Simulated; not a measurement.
¹⁷O NMR of the central transition in HS₂NO₄F₂

Cell: a Materials Project structure (computed, not necessarily an observed phase), taken as it stands.

Space group P2_1 (No. 4); a = 5.2968, b = 7.9784, c = 6.9264 Å, β = 100.36°.

| site | Wyckoff | site symmetry | x | y | z |
| --- | --- | --- | --- | --- | --- |
| H | 2a | 1 | 0.0414 | 0.0044 | 0.7799 |
| S3 | 2a | 1 | 0.6764 | 0.9323 | 0.8952 |
| S5 | 2a | 1 | 0.7710 | 0.2097 | 0.6334 |
| N | 2a | 1 | 0.8469 | 0.0284 | 0.7514 |
| O9 | 2a | 1 | 0.7976 | 0.7761 | 0.9490 |
| O11 | 2a | 1 | 0.4112 | 0.9495 | 0.8135 |
| O13 | 2a | 1 | 0.6371 | 0.3189 | 0.7419 |
| O15 | 2a | 1 | 0.9906 | 0.2562 | 0.5548 |
| F17 | 2a | 1 | 0.7266 | 0.0469 | 0.0851 |
| F19 | 2a | 1 | 0.5639 | 0.1410 | 0.4574 |

One atom of each set is listed.

Computed with an electronic-structure code: DFT, r2SCAN, plane waves and PAW, scalar-relativistic, 500 eV cutoff, Γ-centred 5×3×4 k-points, Fermi–Dirac smearing 0.02 eV.

¹⁷O has I = 5/2 and Q = -25.58 mb (Pyykkö 2018); at 7.05 T its Larmor frequency is ν₀ = 40.7 MHz. Only the quadrupole interaction is simulated: positions count from each site's isotropic chemical shift, and shift anisotropy, dipolar and J coupling are left out.

Task: Give C_Q, η, the quadrupolar product P_Q = |C_Q|(1 + η²/3)^½, the second-order isotropic shift and the breadth of the pattern (static powder) for each O site.

Result: 

```csv
site,first shell,C_Q (MHz),η,P_Q (MHz),δ_QIS (ppm),breadth (kHz)
O9,1 S at 1.42 Å,-7.47,0.06,7.47,-202,45.0
O11,1 S at 1.42 Å; also 1 H at 1.98 Å,-7.77,0.03,7.77,-218,47.5
O13,1 S at 1.42 Å,-7.34,0.02,7.34,-195,42.3
O15,1 S at 1.42 Å,-7.34,0.19,7.38,-197,48.2
```

δ_QIS = −(ν_Q²/30ν₀²)[I(I+1) − 3/4](1 + η²/3) × 10⁶ ppm with ν_Q = 3|C_Q|/[2I(2I−1)]; it falls as 1/B₀² in ppm, and the breadth as 1/B₀ in kHz.

At O9, O11, O13 and O15 V_zz points along its bond to S (within 2°) in each case.

The largest force is 0.8 eV/Å, so the atoms aren't at the calculated equilibrium and relaxing them would move these values.

Cost: the run behind this (20 atoms in its input) took 2.7 min of wall time on one thread of Arm Neoverse V1. Command: `dft run input.yaml --threads 1 --pin off --max-ram 2560MiB --backend cpu --events-out ev --progress --plain --runs-dir out`. The host was shared with other jobs. The program was a development build.
